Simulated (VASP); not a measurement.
Runs of VASP 6.6.1 on BPO4. It takes space group I-4 (No. 82, tetragonal). Conventional cell: a = 4.332 Å, b = 4.332 Å, c = 6.640 Å, α = 90.00°, β = 90.00°, γ = 90.00°. Around P (site symmetry -4) lie 4 O at 1.54 Å. O (site symmetry 1) has 1 B at 1.44 Å and 1 P at 1.54 Å as nearest neighbours. Around B (site symmetry -4) lie 4 O at 1.44 Å. 

```tsv
level	gap on the mesh (eV)	pressure (GPa)	largest force (eV/Å)
TPSS	7.81	(b)	(a)
SCAN	8.10	0.0	1.75
rSCAN	(c)	0.0	1.75
r2SCAN	8.19	1.2	1.79
```

Alike in all rows: task band structure; potentials or basis VASP PAW PBE potentials, release 64 (P, O, B); no spin polarisation; cell as given; k mesh 9 × 9 × 9; cutoff (eV) 520; smearing fermi-dirac 0.05 eV.

Fill in the values left out.

(a) 1.50; (b) 7.3; (c) 8.14.

Caveats: the PAW data sets were made with another functional, which shifts forces and pressure a little.

Runs at the PBE level aren't shown here.

Time and hardware: 4 timed runs behind this (inputs of 6 atoms) took 14 to 20 min of wall time each, on one MPI rank of Intel Xeon Platinum 8559C (Emerald Rapids). The hosts were shared with other jobs, which can slow a run.
